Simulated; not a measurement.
**Gradients around a point defect in ZrO2 with boron replacing Zr**

Defect: boron replacing Zr, cell charge -1, 24 atoms; a supercell of ZrO2 (baddeleyite type, P2_1/c) built from an entry of the Crystallography Open Database (COD; perhaps a calculated or model structure), with the ions relaxed around the defect (PBE).

```
CELL_PARAMETERS angstrom
-0.84776 5.20230 5.25516
4.30094 0.00000 5.25516
5.14870 5.20230 0.00000
ATOMIC_POSITIONS crystal
B 0.10985 0.04026 0.00179
Zr 0.48115 0.73009 0.55577
Zr 0.04699 0.24874 0.48084
Zr 0.56340 0.72217 0.98857
Zr 0.51167 0.28461 0.44263
Zr 0.00238 0.76671 0.94513
Zr 0.43075 0.27602 0.01668
Zr 0.93949 0.77898 0.51670
O 0.38245 0.08965 0.36550
O 0.88218 0.61407 0.85047
O 0.84371 0.15609 0.43558
O 0.35775 0.66695 0.89006
O 0.10605 0.43315 0.15113
O 0.59456 0.92045 0.63537
O 0.60534 0.35888 0.11353
O 0.13540 0.84676 0.61187
O 0.28572 0.04812 0.01317
O 0.80372 0.55918 0.51597
O 0.05043 0.11418 0.81912
O 0.51973 0.63763 0.30508
O 0.19007 0.46916 0.48030
O 0.68404 0.96168 0.99307
O 0.46923 0.38076 0.69900
O 0.00394 0.89572 0.17270
```

Atoms are numbered from 1 in the order listed; like atoms form one site, named after its first atom.

The defect sits at fractional position (0.1098, 0.0403, 0.0018).

The numbers come from a DFT calculation (PBE, plane waves and PAW, scalar-relativistic, 420 eV cutoff, Γ-centred 3×3×3 k-points, Fermi–Dirac smearing 0.01 eV, cell charge -1).

C_Q = eQV_zz/h, which is 24.18 MHz for Q = 1 b and V_zz = 10²¹ V/m²; η = (V_xx − V_yy)/V_zz.

Moments used: Q(11B) = 40.59 mb; Q(17O) = -25.58 mb; Q(91Zr) = -176.0 mb.

The last gradient column comes from a run on the pure host: its own cell of 12 atoms at the same lattice, PBE, 5×5×5 k-points, ions relaxed with PBE. Small differences can come from the two k-meshes. Its pressure is 5 GPa.

(1) What gradients do the nuclei at and around the defect feel?

Results:

(1) The run is not spin-polarised.

```csv
site,atoms alike,distance (Å),to the next image (Å),V_zz (10²¹ V/m²),η,C_Q (MHz),V_zz (η) in the pure host
B,1,0.00,6.79,2.49,0.13,2.45,Zr 5.39 (0.13)
O17,1,1.37,6.07,-7.67,0.78,4.74,1.02 (0.80)
O19,1,1.39,6.04,6.15,0.84,-3.80,1.02 (0.80)
O24,1,1.40,6.10,5.56,0.92,-3.44,1.02 (0.80)
Zr6,1,2.58,4.46,6.99,0.59,-29.7,5.39 (0.13)
O12,1,2.58,5.03,-1.87,0.92,1.16,1.09 (0.74)
Zr3,1,3.58,4.12,9.00,0.47,-38.3,5.39 (0.13)
Zr5,1,4.11,4.33,-6.01,0.63,25.6,5.39 (0.13)
O18,1,4.27,4.36,-0.99,0.44,0.614,1.02 (0.80)
```

The nearest sites are listed, then the nearest (where missing) and the farthest of each element, and those where the tensor moves most: 9 of 24 sites, with |V_zz| up to 8.00 on the others.

Against the pure host, among the host's own atoms, the gradient tensor moves most on Zr3 at 3.58 Å, by 7.70 along its most changed direction (V_zz from 5.39 to 9.00); on O18, the farthest listed (4.27 Å), it moves by 1.22. On O17, O12, Zr5 and O18 the largest value lies along another axis than in the host, so the two V_zz can't be compared directly.

The impurity has 3 O at 1.37–1.40 Å. It stands 1.3 Å off the host's site.

The defect repeats with the cell of 24 atoms, so it feels its images. Zr5 and O18 lie about as near to a second image as to the first, so V_zz and η there (zeros too) aren't those beside a lone defect. A uniform background compensates the cell's charge. Without spin–orbit coupling (the program notes it for Zr) the gradients can shift by some per cent, and by up to a factor of two, as the program warns. Where η is near 1 the sign of V_zz means little.

Of two timed runs behind this (inputs of 12 to 24 atoms), the shorter needed 3.6 min of wall time and the longer 22 min, on one thread of Arm Neoverse N1. Launch command: `dft run input.yaml --threads 1 --pin off --max-ram 3072MiB --backend cpu --events-out ev --progress --plain --runs-dir out`. The machines were shared, so the times are rough. The program was a development build.
